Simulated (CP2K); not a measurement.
Crystal: YZn.

```
Y Zn
1.0
     3.56000    0.00000    0.00000
     0.00000    3.56000    0.00000
     0.00000    0.00000    3.56000
Y Zn
1 1
Direct
  0.00000 0.00000 0.00000
  0.50000 0.50000 0.50000
```

Base run:

```yaml
Program: CP2K 2026.2
Functional: PBEsol
Potentials_or_basis: POTENTIAL_UZH Y GTH-PBE-q11, Zn GTH-PBE-q12; TZVP-MOLOPT-PBE-GTH basis
Density_cutoff: 9184 eV
k_mesh: 8 × 8 × 8
Occupations: fermi-dirac, width 0.05 eV
Spin: no spin polarisation
```

Its results: band gap on the k mesh none (metal or under the smearing width); pressure -1.8 GPa.

Problem. After a change of settings the same cell gave: band gap on the k mesh none (metal or under the smearing width); pressure 1.0 GPa. Which change was it?
A. functional from PBEsol to OLYP
B. functional from PBEsol to PW91
C. functional from PBEsol to TPSS
D. functional from PBEsol to LDA

Solution. B.

PW91 binds less tightly than PBEsol, so the same cell stands under more pressure.

Caveats: the potentials were made for another functional, which shifts forces and pressure; the basis of atomic orbitals isn't converged, which shifts pressures, moduli and gaps.

Runs at the PBE level aren't shown here.

Cost: 6 timed runs behind this (inputs of 2 atoms) took 95 s to 3.3 min of wall time each (median 97 s), on one thread of Arm Neoverse V2. For example: LDA single point, 95 s; PBEsol single point, 96 s; PW91 single point, 96 s; OLYP single point, 1.7 min; TPSS single point, 3.3 min. This isn't a like-for-like benchmark. The hosts were shared, so the times are rough.
